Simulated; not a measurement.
A plane-wave DFT run (scalar-relativistic PAW potentials unless the input names others): input and command.

```yaml
crystal:
  lattice:
    - [3.3045029016, 0.0, 0.0]
    - [0.0, 3.3045029016, 0.0]
    - [0.0, 0.0, 13.0722234453]
  atoms:
    - { symbol: Zr, position: [0.5, 0.5, 0.1064299447] }
    - { symbol: Ir, position: [0.0, 0.0, 0.0077855403] }
    - { symbol: Zr, position: [0.5, 0.5, 0.3598888162] }
    - { symbol: Ir, position: [0.0, 0.0, 0.2393100512] }
    - { symbol: Ir, position: [0.5, 0.5, 0.6356899488] }
    - { symbol: Zr, position: [0.0, 0.0, 0.5151111838] }
    - { symbol: Ir, position: [0.5, 0.5, 0.8672144597] }
    - { symbol: Zr, position: [0.0, 0.0, 0.7685700553] }
basis:
  ecutwfc: "350 eV"
kpoints:
  mp_grid: { grid: [24, 24, 9] }
hamiltonian:
  xc: pbe
scf:
  occupations: { method: gaussian, width: 0.1 }
output:
  forces: true
  eigenvalues: true
  stress: true
```

```bash
dft run input.yaml --threads 2 --pin off --max-ram 5120MiB --backend cpu --events-out ev --progress --plain --runs-dir out
```

Abridged log:
```
Warning: basis.ecutwfc = 350 eV is below the records' recommended 420 eV, and the density's cutoff is lower with it unless basis.ecutrho_ratio is high enough to keep the records' density cutoff: compare with a run at a higher cutoff
Basis set: ecut = 350 eV, 2087 PW (Γ), exchange–correlation on 48×48×160 points (8 copies of the dense FFT grid, shifted against one another)
Bands: 70, of which v1, the nominal top of the filled ones, is band 58 counted from 1 (57 counted from 0)
Symmetry: 16 space group operations
k-points: 455 of 5184
SCF iter   1: F=—  HF=-64481.523111 eV  |F-HF|=—  |Δ(HF+E_count)|=         —  Δρ=9.19e-3  dr2=2.34e0  ethr=1.77e-3  ⟨swp⟩=4.1  Hψ=96837  notcnv=0
SCF iter   2: F=—  HF=-64481.474332 eV  |F-HF|=—  |Δ(HF+E_count)|=   4.88e-2  Δρ=5.17e-3  dr2=8.17e-1  ethr=1.77e-3  ⟨swp⟩=1.0  Hψ=36855  notcnv=0
SCF iter   3: F=—  HF=-64481.449345 eV  |F-HF|=—  |Δ(HF+E_count)|=   2.50e-2  Δρ=1.12e-3  dr2=1.82e-3  ethr=7.04e-4  ⟨swp⟩=1.6  Hψ=30315  notcnv=0
SCF iter   4: F=—  HF=-64481.449199 eV  |F-HF|=—  |Δ(HF+E_count)|=   1.46e-4  Δρ=2.97e-4  dr2=1.06e-3  ethr=1.57e-6  ⟨swp⟩=2.1  Hψ=43530  notcnv=0  defer=4
SCF iter   5: F=—  HF=-64481.449160 eV  |F-HF|=—  |Δ(HF+E_count)|=   3.91e-5  Δρ=6.87e-5  dr2=1.96e-5  ethr=9.16e-7  ⟨swp⟩=1.0  Hψ=29844  notcnv=0  defer=4
SCF iter   6: F=—  HF=-64481.449210 eV  |F-HF|=—  |Δ(HF+E_count)|=   5.06e-5  Δρ=1.80e-5  dr2=2.26e-6  ethr=1.69e-8  ⟨swp⟩=2.3  Hψ=38147  notcnv=0  defer=572
SCF iter   7: F=-64481.449210 eV  HF=-64481.449210 eV  |F-HF|=1.35e-8  |Δ(HF+E_count)|=   1.55e-7  Δρ=3.08e-6  dr2=2.27e-8  ethr=8.62e-11  ⟨swp⟩=7.3  Hψ=118613  notcnv=0
SCF 1 converged in 7 iterations: F = -64481.449210 eV  dr2 = 2.27e-8
SCF converged after 7 iterations
Free energy (F): -64481.449210 eV
Harris-Foulkes:  -64481.449210 eV  (|F-HF|=1.35e-8)
Internal energy: -64481.413578 eV  (E = F + TS)
E sigma→0 (E₀):  -64481.431394 eV
Entropy (-TS):   -0.035632 eV (-4.454 meV/atom)
Fermi energy:    19.133367 eV
--- Forces (eV/Å), atoms counted from 1 ---
  atom   1  Zr     0.00000000     0.00000000    -0.03932107
  atom   2  Ir     0.00000000     0.00000000     0.02128611
  atom   3  Zr     0.00000000     0.00000000     0.05714971
  atom   4  Ir     0.00000000     0.00000000    -0.02365598
  atom   5  Ir     0.00000000     0.00000000     0.02365598
  atom   6  Zr     0.00000000     0.00000000    -0.05714971
  atom   7  Ir     0.00000000     0.00000000    -0.02128611
  atom   8  Zr     0.00000000     0.00000000     0.03932107
--- Stress (GPa, compression-positive) ---
        7.253010       0.000000       0.000000
        0.000000       7.253010       0.000000
        0.000000       0.000000       0.305409
  P = ⅓ Tr σ = 4.9371 GPa (49.371 kbar)
```

Apart from outputs and empty bands, the input differs from a reference run on usual settings in basis.ecutwfc: 420 → "350 eV"; kpoints.mp_grid.grid: [16, 16, 6] → [24, 24, 9]. The reference, at the same geometry (not necessarily relaxed), gave pressure 4.91 GPa, largest force 0.066 eV/Å, no gap on the mesh. This run converged in 7 SCF iterations (reference: 7) with an energy at zero smearing 6.70 meV/atom above the reference's, pressure 4.94 GPa, largest force 0.057 eV/Å, no gap on the mesh. Its cutoff is looser than usual, and the result moved.

It took 2.4 min on 2 threads of Arm Neoverse N1 (shared host), peak memory 2.2 GiB.